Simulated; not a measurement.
# PbO (Litharge) (P4/nmm): notebook, part 2 of 2

## Step 4: Elastic constants, PBE

input.yaml reads:

```yaml
crystal:
  lattice:
    - [3.99, 0.0, 0.0]
    - [0.0, 3.99, 0.0]
    - [0.0, 0.0, 5.01]
  atoms:
    - { symbol: Pb, position: [0.5, 0.0, 0.76] }
    - { symbol: Pb, position: [0.0, 0.5, 0.24] }
    - { symbol: O, position: [0.5, 0.5, 0.0] }
    - { symbol: O, position: [0.0, 0.0, 0.0] }
kpoints:
  mp_grid: { grid: [5, 5, 4] }
scf:
  occupations: { method: fermi_dirac, width: 0.05 }
hamiltonian:
  xc: pbe
  pseudopotentials: { kind: all_electron, lapw: { basis_error: 0.002 } }
output:
  forces: true
  stress: true
elastic:
  mode: relaxed_ion
  stencil: two_point
```

Potentials or basis: all-electron LAPW, scalar-relativistic.

The run is started by

```bash
> dft run input.yaml --threads 2 --pin off --max-ram 6144MiB --backend cpu --events-out ev --progress --plain --runs-dir out
```

The log of the run:

```text
Warning: RAYON_NUM_THREADS=2 ignored (pool sized by the plan → 2); use --threads N
LAPW: plane waves up to 9.084 Å⁻¹, error target 2.0e-3 eV per atom; small_component_spin mean_spin; O in spheres of 0.991 Å, 8 of its electrons in bands, Dirac shells []; Pb in spheres of 1.268 Å, 46 of its electrons in bands, Dirac shells [] (how accurate: hamiltonian.pseudopotentials.lapw.basis_error, Limitations)
Engine: dft, x86_64-unknown-linux-gnu
Pseudopotentials: kind: all_electron
Pseudopotential: Pb, LAPW, valence charge 46, lapw/all_electron/scalar/gaussian/Pb, Koelling and Harmon's equation, gaussian nucleus
Pseudopotential: O, LAPW, valence charge 8, lapw/all_electron/scalar/gaussian/O, Koelling and Harmon's equation, gaussian nucleus
Functional definition: PBE
  parameter kappa = 0.804
  parameter beta = 0.06672455060314922
  exchange = pbe_x(kappa = kappa, mu = beta*pi^2/3)
  correlation = pbe_c(beta = beta)
Crystal: 4 atoms, lattice volume = 79.760 Å³
Basis set: ecut = 314.40986205572847 eV, 1019 PW (Γ), exchange–correlation at level 2
Bands: 65, of which v1, the nominal top of the filled ones, is band 54 counted from 1 (53 counted from 0)
Symmetry: 16 space group operations
Space group: P4/nmm (ITA 129), of the structure as read, at distance tolerance 4.3e-5 Å
k-points: 18 of 100
Non-local potential: Pb, projectors of the file, none
Non-local potential: O, projectors of the file, none
Initial density: superposition of atomic densities (chi_scale 0.1, normalization cell, long waves kept (reshape's long-wave potential 0.19 eV rms))
Initial wavefunctions: plane waves of lowest kinetic energy (no species holds an atomic orbital)
Functional: x = pbe(κ = 0.804, μ = 0.2195149727645171), c = pbe(β = 0.06672455060314922)
iter 1 solved again at ethr=9.94e-3 eV; its pass at ethr=1.00e-1 eV (dr2=1.07e1 eV) is discarded
SCF iter   1: F=—  HF=-1140233.981274 eV  |F-HF|=—  |Δ(HF+E_count)|=         —  Δρ=8.90e-2  dr2=1.07e1  ethr=9.94e-3  ⟨swp⟩=2.0  Hψ=7036  notcnv=0
preconditioner: auto → Resta (q_TF=auto, 2.870 Å⁻¹)  ε∞=2.8  [insulator: Δε(μ)=3.313 eV  Ē_g=19.741 eV  σ=0.050 eV  W_gap=1.00  n_scr=28 (ndim 8)  ℏωp=26.3 eV  f_vac=0.247  D(μ)=0.00/eV (n_scr^D=0)  ε∞_Penn≈2.8]
iter 2 solved again at ethr=9.39e-4 eV; its pass at ethr=9.94e-3 eV (dr2=1.01e0 eV) is discarded
SCF iter   2: F=—  HF=-1140230.508237 eV  |F-HF|=—  |Δ(HF+E_count)|=    3.47e0  Δρ=3.17e-2  dr2=1.01e0  ethr=9.39e-4  ⟨swp⟩=2.0  Hψ=5729  notcnv=0
SCF iter   3: F=—  HF=-1140229.432832 eV  |F-HF|=—  |Δ(HF+E_count)|=    1.08e0  Δρ=2.24e-2  dr2=6.82e-1  ethr=9.39e-4  ⟨swp⟩=3.0  Hψ=3517  notcnv=0
[... 456 lines left out ...]
  dense FFT box of the reference and of every strained cell: 24×24×30
  strains applied: 11, 33, 23, 12; error gains: componentwise 1.00 (the most a stress slope's error grows in a printed constant), spectral 1.41 (1 for all six strains in a standard setting)
  reference relaxed by the batch: 3 steps; max|allowed force component| 8.22e-3 eV/Å at the deck's positions, 1.97e-6 at the last accepted step, 2.05e-6 by the solve of record
  largest displacement 5.0e-4 Å; the constants are those of the deck's cell at these positions:
  atoms:
    - { symbol: Pb, position: [0.5, -5.892202259760839e-38, 0.7600996847178287] }
    - { symbol: Pb, position: [-2.0033487683186853e-37, 0.5, 0.2399003152821714] }
    - { symbol: O, position: [0.5, 0.5, 0.0] }
    - { symbol: O, position: [2.239036858709119e-37, 8.249083163665175e-38, 0.0] }
  C = ∂σ_k/∂η_j (tension-positive GPa; Voigt order 11 22 33 23 13 12):
        75.382     74.915     22.352      0.000      0.000     -0.000
        74.915     75.382     22.352      0.000      0.000     -0.000
        21.198     21.198     28.995      0.000      0.000     -0.000
         0.000      0.000      0.000     18.635      0.000      0.000
         0.000      0.000      0.000      0.000     18.635      0.000
        -0.000     -0.000      0.000      0.000      0.000     58.942
  reference stress σ⁰ (GPa):     -3.414     -3.414     -2.262      0.000      0.000      0.000
  no Pulay correction (none for the plane-wave cutoff is built on LAPW): the batch's stresses and constants are at fixed plane waves
  C* (energy form; C + prestress term) asymmetry max|C*_kj − C*_jk| = 1.592e-3 GPa — a small one proves nothing (zero by symmetry where the batch's group is 432, −43m or m−3m); a large one is finite-difference/SCF noise where every solve meets its electron count
  moduli (Voigt/Reuss/Hill, GPa): K = 46.30/28.13/37.22   G = 23.33/1.11/12.22   E = 33.05   ν = 0.352
  mechanically stable: yes (min eigenvalue of sym C = 0.47 GPa)
  where every solve meets its electron count the energy-path curvature estimates C_jj along a normal strain and C_jj − ¼(σ⁰_aa + σ⁰_bb) along a shear (ab), closely only under elastic.basis: deformed
  strain η (Voigt 11):  stress-route row diagonal C_11 = 75.38 GPa, energy-path curvature d²(F+E_count)/dδ²/Ω₀ = 75.39 GPa
         δ    σ_11 (GPa)             F (eV)   n_scf  n_hpsi   n_pw
    -2.000e-3      -3.5654    -1140229.3223572       5   29202   1022   relax 5 steps, max|allowed force component| 2.92e-5 eV/Å
     2.000e-3      -3.2639    -1140229.3291560       5   29317   1022   relax 3 steps, max|allowed force component| 2.21e-6 eV/Å
  strain η (Voigt 33):  stress-route row diagonal C_33 = 28.99 GPa, energy-path curvature d²(F+E_count)/dδ²/Ω₀ = 29.00 GPa
         δ    σ_33 (GPa)             F (eV)   n_scf  n_hpsi   n_pw
    -2.000e-3      -2.3203    -1140229.3235506       4   16146   1022   relax 3 steps, max|allowed force component| 6.60e-8 eV/Å
     2.000e-3      -2.2043    -1140229.3280550       5   19551   1022   relax 3 steps, max|allowed force component| 1.02e-7 eV/Å
  strain η (Voigt 23):  stress-route row diagonal C_44 = 18.63 GPa, energy-path curvature d²(F+E_count)/dδ²/Ω₀ = 20.05 GPa
         δ    σ_23 (GPa)             F (eV)   n_scf  n_hpsi   n_pw
    -2.000e-3      -0.0373    -1140229.3258117       5   35936   1022   relax 4 steps, max|allowed force component| 4.84e-5 eV/Å
     2.000e-3       0.0373    -1140229.3258117       5   35958   1022   relax 3 steps, max|allowed force component| 1.13e-5 eV/Å
  strain η (Voigt 12):  stress-route row diagonal C_66 = 58.94 GPa, energy-path curvature d²(F+E_count)/dδ²/Ω₀ = 60.65 GPa
         δ    σ_12 (GPa)             F (eV)   n_scf  n_hpsi   n_pw
    -2.000e-3      -0.1179    -1140229.3257713       5   28910   1022   relax 1 steps, max|allowed force component| 5.41e-7 eV/Å
     2.000e-3       0.1179    -1140229.3257713       5   28904   1022   relax 1 steps, max|allowed force component| 6.99e-7 eV/Å
```

elastic_members.tsv:

```text
# convention: tension-positive GPa; Voigt order 11 22 33 23 13 12; engineering shear strains; stresses and constants hold the Pulay correction, whose part of sigma0, of c and of each member's stress the lines and columns named pulay_correction_..._gpa give (of c_energy it is that of c and, on the columns of strains 1 to 3, that of sigma0; of a layer's constants it is that of c in the plane, times a tenth of its plane spacing in ang); where a line pulay_correction_withheld stands none holds it
[... 17 lines left out ...]
5	2.0000000000e-3	-3.4141363334e0	-3.4141363334e0	-2.2619287043e0	0.0000000000e0	0.0000000000e0	1.1788317957e-1	-1.1402293258e6	-1.1402293258e6	5	28904	1022	1	6.9922851239e-7	0.0000000000e0	nan	nan	nan	nan	nan	nan	nan	0.0000000000e0
```

Run time: 11 min. Hardware: 2 threads of Intel Xeon at 2.70GHz, shared host; peak memory 0.64 GiB.

What came out:

| Item | Value |
| --- | --- |
| Free energy | -1140229.3258 eV |
| Pressure | 3.0 GPa |
| Band gap on the k mesh | 1.62 eV, indirect (least direct gap 2.43 eV) |
| Voigt bulk modulus | 46 GPa |

Elastic tensor in Voigt notation (GPa, in the Cartesian axes of the cell as first typed):
```
75 75 22  0  0  0
75 75 22  0  0  0
21 21 29  0  0  0
 0  0  0 19  0  0
 0  0  0  0 19  0
 0  0  0  0  0 59
```

Caveat: the cell is more than 3 GPa from zero pressure, which shifts response properties; spin-orbit coupling is left out, which as a rule narrows the gap of such compounds by several tenths of an eV; an odd mesh through Γ misses points on the zone boundary, where band edges often lie. A hybrid or GW would open this gap; PBE tends to underestimate it.

## Step 5: Summary

```csv
task,level,potentials or basis,k mesh,cutoff (eV),phonons,basis error allowed,gap on the mesh (eV)
phonons,PBE,"all-electron LAPW, scalar-relativistic",7 × 7 × 6,314,-,0.002 eV/atom,1.41
phonons,PBEsol,all-electron PAW datasets made for the crystal,7 × 7 × 6,360,method dfpt,-,1.36
elastic constants,PBE,"all-electron LAPW, scalar-relativistic",5 × 5 × 4,314,-,0.002 eV/atom,1.62
```

Alike in all rows: no spin polarisation; cell as given; smearing fermi-dirac 0.05 eV.

Caveats: spin-orbit coupling is left out, which as a rule narrows the gap of such compounds by several tenths of an eV; an odd mesh through Γ misses points on the zone boundary, where band edges often lie; the program warned that the printed levels may be off, so bands, gaps and densities of states are rough (some runs); the cell is more than 3 GPa from zero pressure, which shifts response properties (some runs).

Compare energies only between runs with the same functional and basis.
